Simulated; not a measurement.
Crystal: ZrTi.

```xyz
2
Lattice="3.1119 0.0000 0.0000 0.0000 3.1119 0.0000 0.0000 0.0000 4.1978" Properties=species:S:1:pos:R:3 pbc="T T T"
Zr    1.5560    1.5560    2.0989
Ti    0.0000    0.0000    0.0000
```

The cell comes from a database or a generator and needn't be the stable form of this composition.

| Property | Result |
| --- | --- |
| Program | unnamed code |
| Task | relaxation of cell and atoms |
| Functional | PBEsol |
| Potentials or basis | built-in PAW |
| Cutoff | 420 eV (not typed: the program's choice for these potentials) |
| k mesh | 9 × 9 × 6 |
| Occupations | fermi-dirac, width 0.05 eV |
| Spin | no spin polarisation |

At the start: volume 20.33 Å³/atom.

Where does the relaxation end?

It ends after 6 steps and the volume is 19.47 Å³/atom (-4.2 %); space group P4/mmm (No. 123, to 0.05 Å).

The path:
```tsv
step	energy change (eV)	largest force (eV/Å)	volume (Å³)
1	0.0000	0.0000	40.65
2	-0.0221	0.0000	39.10
3	-0.0223	0.0000	38.96
4	-0.0223	0.0000	38.94
5	-0.0224	0.0000	38.95
6	-0.0222	0.0000	38.95
```

Final structure:
```xyz
2
Lattice="3.0757 0.0000 0.0000 0.0000 3.0757 0.0000 0.0000 0.0000 4.1173" Properties=species:S:1:pos:R:3 pbc="T T T"
Zr    1.5378    1.5378    2.0587
Ti    0.0000    0.0000    0.0000
```

Caveat: the plane-wave basis is chosen anew once the cell has moved, so the energies of steps on either side of that aren't comparable; the PAW data sets come from PBE, with cores solved anew for the run's functional, which leaves a small shift of forces and pressure.

Run time: the PBEsol cell relaxation behind this (2 atoms in its input) took 11 s of wall time on 2 threads of Arm Neoverse V1, with a peak memory of 0.36 GiB. The command was `dft run input.yaml --threads 2 --pin off --max-ram 5632MiB --backend cpu --events-out ev --progress --plain --runs-dir out`. The host was shared, and the program was a development build.
